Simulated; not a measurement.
# CuCl, one cell by several methods

```
Cu Cl
1.0
     3.98820    0.00000    0.00000
    -1.99410    3.45388    0.00000
     0.00000    0.00000    6.42000
Cu Cl
2 2
Direct
  0.33333 0.66667 0.00000
  0.66667 0.33333 0.50000
  0.33333 0.66667 0.38500
  0.66667 0.33333 0.88500
```

Atoms are numbered in the order listed.

The cell is COD entry 9008865, as deposited and not checked against the literature; nothing was relaxed. The listed cell was then made from it by scaling, straining or moving an atom.

All numbers are computed: DFT, PBE, PAW with the program's default frozen-core files, scalar-relativistic; DFT, PBE, all-electron LAPW, scalar-relativistic.

For PAW: a Γ-centred 12×12×7 k mesh, Fermi–Dirac smearing of 0.03 eV, cutoff 420 eV, no spin polarisation. LAPW targets a basis error of 1 meV/atom. The runs share mesh, smearing and spin set-up. Plane-wave (PAW) pressures include the program's estimate of the Pulay term.

Stress and pressure are positive in compression.

The change that made this cell: equal xx and yy strain of +2 %.

PAW results:

```tsv
quantity	PAW
pressure (GPa)	-3.75
stress xx (GPa)	-3.96
stress zz (GPa)	-3.33
force on Cu1, z (eV/Å)	0.019
force on Cl3, z (eV/Å)	-0.019
band gap (eV)	0.385
```

(1) What does LAPW (all electrons) give for the same quantities?

Results:

(1) 
| quantity | LAPW |
| --- | --- |
| pressure (GPa) | -3.73 |
| stress xx (GPa) | -3.94 |
| stress zz (GPa) | -3.31 |
| force on Cu1, z (eV/Å) | 0.019 |
| force on Cl3, z (eV/Å) | -0.019 |
| band gap (eV) | 0.386 |

Of two timed runs behind this (inputs of 4 atoms), the shorter needed 8.2 s of wall time and the longer 61 s, on one thread of Intel Xeon 6975P-C (Granite Rapids). Launch command: `dft run input.yaml --threads 1 --pin off --max-ram 6144MiB --backend cpu --events-out ev --progress --plain --runs-dir out`. The hosts were shared with other jobs. The program was a development build.
